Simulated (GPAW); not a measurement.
# YAu (Pm-3m) in GPAW: convergence with bands over the usual count

Aim: find how far bands over the usual count must go before the results for YAu settle, at LDA. This setting moves, with any that are tied to it; all else stays.

All numbers are computed with GPAW 26.7.0; they aren't measurements. Logs are shortened: lines on timing, memory, paths and dates and some standing lists are left out, and cuts for length are marked. The log counts tension as positive stress, the text compression.

## Step 1: The structure

Symmetry: Pm-3m, No. 221, cubic system. Conventional cell: a = 3.559 Å, b = 3.559 Å, c = 3.559 Å, α = 90.00°, β = 90.00°, γ = 90.00°. Au (site symmetry m-3m) has 8 Y at 3.08 Å as nearest neighbours. Around Y (site symmetry m-3m) lie 8 Au at 3.08 Å.

## Step 2: With bands over the usual count 0.72

Contents of run.py:

```python
from ase.dft.bandgap import bandgap
from ase.io import read, write
from ase.units import GPa
from gpaw import GPAW, PW

atoms = read('POSCAR')

calc = GPAW(mode=PW(600),
            xc='LDA',
            kpts={'size': (8, 8, 8), 'gamma': True},
            occupations={'name': 'fermi-dirac', 'width': 0.05},
            nbands=17,
            convergence={'density': 1e-05, 'energy': 1e-05},
            maxiter=100,
            txt='gpaw.txt')
atoms.calc = calc
energy = atoms.get_potential_energy()
forces = atoms.get_forces()
stress = atoms.get_stress()
calc.write('gs.gpw')
write('result.traj', atoms)
print(f'Energy: {energy:.6f} eV')
print('Forces (eV/A):')
print(forces.round(4))
print('Stress (GPa):', (stress / GPa).round(3))
print('Fermi level:', round(calc.get_fermi_level(), 4), 'eV')
print(f'Gap: {bandgap(calc)[0]:.4f} eV, direct: {bandgap(calc, direct=True)[0]:.4f} eV')
```

Contents of POSCAR:

```
YAu
1.0
    3.5590000000      0.0000000000      0.0000000000
    0.0000000000      3.5590000000      0.0000000000
    0.0000000000      0.0000000000      3.5590000000
Au Y
1 1
Direct
    0.0000000000      0.0000000000      0.0000000000
    0.5000000000      0.5000000000      0.5000000000
```

Potentials or basis: the program's PAW data sets (release 1.2.1) made for this functional, pw.

Launch:

```bash
$ OMP_NUM_THREADS=1 python run.py
```

gpaw.txt:

```text
__  _  _
 | _ |_)|_||  |
 |__||  | ||/\| - 26.7.0

Input parameters:
  mode=PW(ecut=600.0),
  convergence={'density': 1e-05, 'energy': 1e-05},
  kpts=MonkhorstPack(size=(8, 8, 8), gamma=True),
  maxiter=100,
  nbands=17,
  occupations=Occupations(name='fermi-dirac', width=0.05),
  xc=XC(name='LDA')

Diagonalizing LCAO Hamiltonian
Converting LCAO to pw mode
   .--------.
  /|        |
 * |        |
 | |   Y    |
 | .--------.
 |/        /
 Au-------*

Atoms  # Å, Bohr magnetons
|   | symbol |        x |        y |        z |    initial magnetic moments |
|---|--------|----------|----------|----------|-----------------------------|
| 0 |     Au | 0.000000 | 0.000000 | 0.000000 | ( 0.0000,  0.0000,  0.0000) |
| 1 |      Y | 1.779500 | 1.779500 | 1.779500 | ( 0.0000,  0.0000,  0.0000) |

Unit cell  # Å
| periodic |        x |        y |        z |  lengths |    angles |
|----------|----------|----------|----------|----------|-----------|
|      yes | 3.559000 | 0.000000 | 0.000000 | 3.559000 | 90.000000 |
|      yes | 0.000000 | 3.559000 | 0.000000 | 3.559000 | 90.000000 |
|      yes | 0.000000 | 0.000000 | 3.559000 | 3.559000 | 90.000000 |

Number of symmetries: 48
Symmetry operations  # r_c * U_cc + t_c -> r_c
|    | kind |            matrix            |
|----|------|------------------------------|
|  0 |  E   |  1, 0, 0,  0, 1, 0,  0, 0, 1 |
|  1 |  σ   |  1, 0, 0,  0, 1, 0,  0, 0,-1 |
|  2 |  σ   |  1, 0, 0,  0, 0, 1,  0, 1, 0 |
|  3 |  C4  |  1, 0, 0,  0, 0, 1,  0,-1, 0 |
|  4 |  C4  |  1, 0, 0,  0, 0,-1,  0, 1, 0 |
|  5 |  σ   |  1, 0, 0,  0, 0,-1,  0,-1, 0 |
|  6 |  σ   |  1, 0, 0,  0,-1, 0,  0, 0, 1 |
|  7 |  C2  |  1, 0, 0,  0,-1, 0,  0, 0,-1 |
|  8 |  σ   |  0, 1, 0,  1, 0, 0,  0, 0, 1 |
|  9 |  C2  |  0, 1, 0,  1, 0, 0,  0, 0,-1 |
| 10 |  C3  |  0, 1, 0,  0, 0, 1,  1, 0, 0 |
| 11 |  S6  |  0, 1, 0,  0, 0, 1, -1, 0, 0 |
| 12 |  S6  |  0, 1, 0,  0, 0,-1,  1, 0, 0 |
| 13 |  C3  |  0, 1, 0,  0, 0,-1, -1, 0, 0 |
| 14 |  C4  |  0, 1, 0, -1, 0, 0,  0, 0, 1 |
| 15 |  S4  |  0, 1, 0, -1, 0, 0,  0, 0,-1 |
| 16 |  C3  |  0, 0, 1,  1, 0, 0,  0, 1, 0 |
| 17 |  S6  |  0, 0, 1,  1, 0, 0,  0,-1, 0 |
| 18 |  σ   |  0, 0, 1,  0, 1, 0,  1, 0, 0 |
| 19 |  C4  |  0, 0, 1,  0, 1, 0, -1, 0, 0 |
| 20 |  C2  |  0, 0, 1,  0,-1, 0,  1, 0, 0 |
| 21 |  S4  |  0, 0, 1,  0,-1, 0, -1, 0, 0 |
| 22 |  S6  |  0, 0, 1, -1, 0, 0,  0, 1, 0 |
| 23 |  C3  |  0, 0, 1, -1, 0, 0,  0,-1, 0 |
| 24 |  S6  |  0, 0,-1,  1, 0, 0,  0, 1, 0 |
| 25 |  C3  |  0, 0,-1,  1, 0, 0,  0,-1, 0 |
| 26 |  C4  |  0, 0,-1,  0, 1, 0,  1, 0, 0 |
| 27 |  σ   |  0, 0,-1,  0, 1, 0, -1, 0, 0 |
| 28 |  S4  |  0, 0,-1,  0,-1, 0,  1, 0, 0 |
| 29 |  C2  |  0, 0,-1,  0,-1, 0, -1, 0, 0 |
| 30 |  C3  |  0, 0,-1, -1, 0, 0,  0, 1, 0 |
| 31 |  S6  |  0, 0,-1, -1, 0, 0,  0,-1, 0 |
| 32 |  C4  |  0,-1, 0,  1, 0, 0,  0, 0, 1 |
| 33 |  S4  |  0,-1, 0,  1, 0, 0,  0, 0,-1 |
| 34 |  S6  |  0,-1, 0,  0, 0, 1,  1, 0, 0 |
| 35 |  C3  |  0,-1, 0,  0, 0, 1, -1, 0, 0 |
| 36 |  C3  |  0,-1, 0,  0, 0,-1,  1, 0, 0 |
| 37 |  S6  |  0,-1, 0,  0, 0,-1, -1, 0, 0 |
| 38 |  σ   |  0,-1, 0, -1, 0, 0,  0, 0, 1 |
| 39 |  C2  |  0,-1, 0, -1, 0, 0,  0, 0,-1 |
| 40 |  σ   | -1, 0, 0,  0, 1, 0,  0, 0, 1 |
| 41 |  C2  | -1, 0, 0,  0, 1, 0,  0, 0,-1 |
| 42 |  C2  | -1, 0, 0,  0, 0, 1,  0, 1, 0 |
| 43 |  S4  | -1, 0, 0,  0, 0, 1,  0,-1, 0 |
| 44 |  S4  | -1, 0, 0,  0, 0,-1,  0, 1, 0 |
| 45 |  C2  | -1, 0, 0,  0, 0,-1,  0,-1, 0 |
| 46 |  C2  | -1, 0, 0,  0,-1, 0,  0, 0, 1 |
| 47 |  i   | -1, 0, 0,  0,-1, 0,  0, 0,-1 |

BZ-sampling:
  Number of BZ points: 512
  Number of IBZ points: 35

  Monkhorst-Pack size: [8, 8, 8]
  Monkhorst-Pack shift: [0.0625, 0.0625, 0.0625]

K-points  # in reciprocal-cell coordinates
|     |                                coordinates |     weight |
|-----|--------------------------------------------|------------|
|   0 | (  0.00000000,   0.00000000,   0.00000000) | 0.00195312 |
|   1 | (  0.12500000,   0.00000000,   0.00000000) | 0.01171875 |
|   2 | (  0.12500000,   0.12500000,   0.00000000) | 0.02343750 |
|   3 | (  0.12500000,   0.12500000,   0.12500000) | 0.01562500 |
|   4 | (  0.25000000,   0.00000000,   0.00000000) | 0.01171875 |
|   5 | (  0.25000000,   0.12500000,   0.00000000) | 0.04687500 |
|   6 | (  0.25000000,   0.12500000,   0.12500000) | 0.04687500 |
|   7 | (  0.25000000,   0.25000000,   0.00000000) | 0.02343750 |
|   8 | (  0.25000000,   0.25000000,   0.12500000) | 0.04687500 |
|   9 | (  0.25000000,   0.25000000,   0.25000000) | 0.01562500 |
| ... |                                            |            |
|  34 | (  0.50000000,   0.50000000,   0.50000000) | 0.00195312 |

Plane wave coefficients: 1516
Cutoff: 600.0 eV

Spin-components: 1 (collinear spins)
Bands:           17
Projectors:      12
Spin-degeneracy: 2
Datatype:        complex128

Parallelization:
  kpt:    1
  domain: 1
  band:   1

Density:
  Valence electrons: 22.0
  Components: 1
  Grid points: [21 21 21]
  Charge: 0.0  # |e|

Potential:
  Grid points: [21 21 21]

species:
  Au:
    name:    Gold
    Z:       79.0
    valence: 11
    core:    68
    charge:  0.0  # [|e|]
    compensation charges:
      type: gauss
      rc: 0.42  # [Å]
      lmax: 2
    cutoffs:
      filter: 2.33  # [Å]
      core: 2.81  # [Å]
    projectors
    | kind |    occ | energy [eV] | rcut [Å] |
    |------|--------|-------------|----------|
    |   6s |  1.000 |      -6.048 |    1.323 |
    |   6p |  0.000 |      -0.888 |    1.323 |
    |   5d | 10.000 |      -7.129 |    1.323 |
    |    s |        |      21.163 |    1.323 |
    |    p |        |      26.323 |    1.323 |
    |    d |        |      20.082 |    1.323 |

    Using partial waves for Au as LCAO basis

  Y:
    name:    Yttrium
    Z:       39.0
    valence: 11
    core:    28
    charge:  0.0  # [|e|]
    compensation charges:
      type: gauss
      rc: 0.40  # [Å]
      lmax: 2
    cutoffs:
      filter: 2.39  # [Å]
      core: 1.70  # [Å]
    projectors
    | kind |    occ | energy [eV] | rcut [Å] |
    |------|--------|-------------|----------|
    |   4s |  2.000 |     -47.976 |    1.328 |
    |   5s |  2.000 |      -4.228 |    1.328 |
    |   4p |  6.000 |     -27.951 |    1.318 |
    |   5p |  0.000 |      -1.496 |    1.318 |
    |   4d |  1.000 |      -2.645 |    1.286 |
    |    d |        |      24.567 |    1.286 |

    Using partial waves for Y as LCAO basis

Reference energy: -608301.459359  # eV

eigensolver:
  PPCG
  Converge bands: occupied
  niter=2

density mixing:
  MSR1-Mixer
  Pratt-step length: 0.05
  Maximum mixing coefficient: 0.75
  Old densities: 10
  SVD Regularization: 0.005
  Good broyden scale: 1.0
  Trust region scale: 1.0
  Backstep threshold: 4.0
  History deletion threshold: 6.0
  Fourier metric: weight=20.0, sigma=0.015

occupation numbers:
  Fermi-Dirac:
    width: 0.0500  # eV

poisson solver:
  ecut: 4800.0  # eV

xc functional:
  name: None

convergence criteria:
[... 6 lines left out ...]
|iter     | |      energy | eigst |  dens |
|---------|-|-------------|-------|-------|
|iter:   1| |  -12.693361 | -0.05 |       |
|iter:   2| |  -12.318335 | -1.90 | -1.02 |
|iter:   3| |  -11.519530 | -1.05 | -1.09 |
|iter:   4| |  -11.468708 | -2.29 | -1.59 |
|iter:   5| |  -11.461829 | -3.38 | -2.00 |
|iter:   6| |  -11.460863 | -4.16 | -2.46 |
|iter:   7| |  -11.460861 | -5.81 | -3.39 |
|iter:   8| |  -11.460863c| -6.47 | -3.84 |
|iter:   9| |  -11.460863c| -7.75c| -4.70 |
|iter:  10| |  -11.460863c| -7.64c| -4.91 |
|iter:  11| |  -11.460863c| -8.39c| -5.84c|

Converged in 11 steps
Energy contributions relative to reference atoms: (reference = -608301.459359)

Energy contributions:
  Kinetic:         -15.809478
  Coulomb:          13.015188
  Zero:              0.000525
  External:          0.000000
  Xc:               -8.660093
  Entropy:          -0.014010
  Spinorbit:         0.000000
  ----------------------------
  Free energy:     -11.467868
  Extrapolated:    -11.460863

dipole moment: (-12.519829, -12.519829, -12.519829)  # |e|*Ang

Fermi level: 8.849
Eigenvalues  # (at kpt = [0.000, 0.000, 0.000])
| band index |      eig [eV] | occ [0-2] |
|------------|---------------|-----------|
|          0 |       -34.157 |     2.000 |
|        ... |               |           |
|          2 |       -14.063 |     2.000 |
|          3 |       -14.063 |     2.000 |
|          4 |         1.139 |     2.000 |
|          5 |         3.029 |     2.000 |
|          6 |         3.029 |     2.000 |
|          7 |         4.268 |     2.000 |
|          8 |         4.268 |     2.000 |
|          9 |         4.268 |     2.000 |
|         10 |         9.612 |     0.000 |
|         11 |         9.612 |     0.000 |
|         12 |        13.197 |     0.000 |
|         13 |        13.197 |     0.000 |
|         14 |        13.197 |     0.000 |
|         15 |        14.439 |     0.000 |
|         16 |        14.439 |     0.000 |

No gap
No difference between direct/indirect transitions

Forces  # eV/Ang
|        x |        y |       z |
|----------|----------|---------|
| -0.00000 | -0.00000 | 0.00000 |  # Au   0
|  0.00000 |  0.00000 | 0.00000 |  # Y    1

Stress tensor  # eV/Ang^3
|         x |         y |        z |
|-----------|-----------|----------|
|  0.024191 | -0.000000 | 0.000000 |
| -0.000000 |  0.024191 | 0.000000 |
|  0.000000 |  0.000000 | 0.024191 |

# Writing to gs.gpw (mode='')
```

stdout:

```text
Energy: -11.460863 eV
Forces (eV/A):
[[-0. -0.  0.]
 [ 0.  0.  0.]]
Stress (GPa): [ 3.876  3.876  3.876  0.     0.    -0.   ]
Fermi level: 8.8491 eV
Gap: 0.0000 eV, direct: 0.0000 eV
```

It took 19 s on 1 thread of Arm Neoverse V1, shared host; peak memory 0.16 GiB.

What came out:

```
Free energy            : -11.4679 eV
Pressure               : -3.9 GPa
Band gap on the k mesh : none (metal or under the smearing width)
```

## Step 3: With bands over the usual count 0.8

run.py, as its differences from that of step 2:

```diff
@@ -11,3 +11,3 @@
             occupations={'name': 'fermi-dirac', 'width': 0.05},
-            nbands=17,
+            nbands=19,
             convergence={'density': 1e-05, 'energy': 1e-05},
```

POSCAR is that of step 2.

Potentials or basis: the program's PAW data sets (release 1.2.1) made for this functional, pw.

Launch:

```bash
$ OMP_NUM_THREADS=1 python run.py
```

Run time: 22 s. Hardware: 1 thread of Arm Neoverse V1, shared host; peak memory 0.16 GiB.

Results (log left out):

| Property | Result |
| --- | --- |
| Free energy | -11.4679 eV |
| Pressure | -3.9 GPa |
| Band gap on the k mesh | none (metal or under the smearing width) |

## Step 4: With bands over the usual count 0.9

run.py, as its differences from that of step 3:

```diff
@@ -11,3 +11,3 @@
             occupations={'name': 'fermi-dirac', 'width': 0.05},
-            nbands=19,
+            nbands=21,
             convergence={'density': 1e-05, 'energy': 1e-05},
```

POSCAR is that of step 3.

Launch:

```bash
$ OMP_NUM_THREADS=1 python run.py
```

Wall time 23 s (1 thread of Arm Neoverse V1, shared host); peak memory 0.16 GiB.

It converged, with:

- Free energy: -11.4679 eV
- Pressure: -3.9 GPa
- Band gap on the k mesh: none (metal or under the smearing width)

## Step 5: With bands over the usual count 1

run.py, as its differences from that of step 4:

```diff
@@ -11,3 +11,3 @@
             occupations={'name': 'fermi-dirac', 'width': 0.05},
-            nbands=21,
+            nbands=23,
             convergence={'density': 1e-05, 'energy': 1e-05},
```

POSCAR is that of step 4.

Launch:

```bash
$ OMP_NUM_THREADS=1 python run.py
```

Run time: 26 s. Hardware: 1 thread of Arm Neoverse V1, shared host; peak memory 0.17 GiB.

Results (log left out):

* Free energy: -11.4679 eV
* Pressure: -3.9 GPa
* Band gap on the k mesh: none (metal or under the smearing width)

## Step 6: With bands over the usual count 1.3

run.py, as its differences from that of step 5:

```diff
@@ -11,3 +11,3 @@
             occupations={'name': 'fermi-dirac', 'width': 0.05},
-            nbands=23,
+            nbands=30,
             convergence={'density': 1e-05, 'energy': 1e-05},
```

POSCAR is that of step 5.

Potentials or basis: the program's PAW data sets (release 1.2.1) made for this functional, pw.

Launch:

```bash
$ OMP_NUM_THREADS=1 python run.py
```

It took 34 s on 1 thread of Arm Neoverse V1, shared host; peak memory 0.17 GiB.

Results (log left out):

* Free energy: -11.4679 eV
* Pressure: -3.9 GPa
* Band gap on the k mesh: none (metal or under the smearing width)

## Step 7: With bands over the usual count 1.7

run.py, as its differences from that of step 6:

```diff
@@ -11,3 +11,3 @@
             occupations={'name': 'fermi-dirac', 'width': 0.05},
-            nbands=30,
+            nbands=39,
             convergence={'density': 1e-05, 'energy': 1e-05},
```

POSCAR is that of step 6.

Launch:

```bash
$ OMP_NUM_THREADS=1 python run.py
```

Wall time 44 s (1 thread of Arm Neoverse V1, shared host); peak memory 0.18 GiB.

It converged, with:

```yaml
Free_energy: -11.4679 eV
Pressure: -3.9 GPa
Band_gap_on_the_k_mesh: none (metal or under the smearing width)
```

## Step 8: With bands over the usual count 2.5

run.py, as its differences from that of step 7:

```diff
@@ -11,3 +11,3 @@
             occupations={'name': 'fermi-dirac', 'width': 0.05},
-            nbands=39,
+            nbands=57,
             convergence={'density': 1e-05, 'energy': 1e-05},
```

POSCAR is that of step 7.

Launch:

```bash
$ OMP_NUM_THREADS=1 python run.py
```

Wall time 63 s (1 thread of Arm Neoverse V1, shared host); peak memory 0.2 GiB.

The run converged. Its results:

| Property | Result |
| --- | --- |
| Free energy | -11.4679 eV |
| Pressure | -3.9 GPa |
| Band gap on the k mesh | none (metal or under the smearing width) |

## Step 9: Result

```csv
bands over the usual count,"energy less the tightest run, at zero smearing (meV/atom)",SCF cycles,CPU time (s),peak memory (GiB)
0.72,0.00,11,19,0.16
0.8,0.00,11,22,0.16
0.9,0.00,11,23,0.16
1,0.00,11,26,0.17
1.3,0.00,11,34,0.17
1.7,0.00,11,44,0.18
2.5,0.00,10,63,0.2
```

Against the tightest run, the energy stays within 1 meV/atom from 0.72 on. The tightest run that finished is the yardstick and may itself not be fully converged.

Caveats: with these Cu and Au data sets, volumes or pressures lay over 1.5 % or 2 GPa off other programs in two to four cells of ten.
